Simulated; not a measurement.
## Zone-centre phonons of VRu: input and output

All numbers below come from DFT PBEsol, scalar-relativistic, plane waves, PAW.

Launched with:
```bash
dft run input.yaml --threads 1 --pin off --max-ram 3072MiB --backend cpu --events-out ev --progress --plain --runs-dir out
```

Input (bare energies are in eV):
```yaml
crystal:
  lattice:
    - [2.9714381403, 0.0, 0.0]
    - [0.0, 2.9714381403, 0.0]
    - [0.0, 0.0, 2.9714381403]
  atoms:
    - { symbol: V, position: [0.5, 0.5, 0.5] }
    - { symbol: Ru, position: [0.0, 0.0, 0.0] }
basis:
  ecutwfc: 420
kpoints:
  mp_grid: { grid: [14, 14, 14] }
hamiltonian:
  xc: pbesol
scf:
  occupations: { method: gaussian, width: 0.2 }
output:
  eigenvalues: true
phonons:
  method: dfpt
  eigenvectors: true
```

Results section of the output:
```
--- Phonons (Γ-DFPT): 2 representative perturbations + reference, on 288 of 2744 k-points (Σ response iterations 6) ---
  k mesh reduced under 8 symmetry operations, with k and −k counted as one. Each operation leaves every solved perturbation unchanged. A smaller set is not used because it would not reduce the number of displacements ...
  ASR residual: 3.857e-4 → 0.000e0 eV/Å²; symmetrization residual: 1.285e-5 eV/Å²
  ASR residual per site (eV/Å²): 2.67e-6 3.86e-4
  Γ frequencies (cm⁻¹): 0.00 0.00 0.00 95.66 95.66 95.66
  non-analytic LO–TO correction: not included (Born effective charges unavailable; polar crystals: no LO–TO splitting at Γ)
```

The run took 20 s on 1 thread of Intel(R) Xeon(R) 6975P-C (Granite Rapids), on a shared host, peak memory 0.78 GiB.

In a metal, frequencies and elastic constants depend on the k mesh and the smearing, soft modes and shear constants most.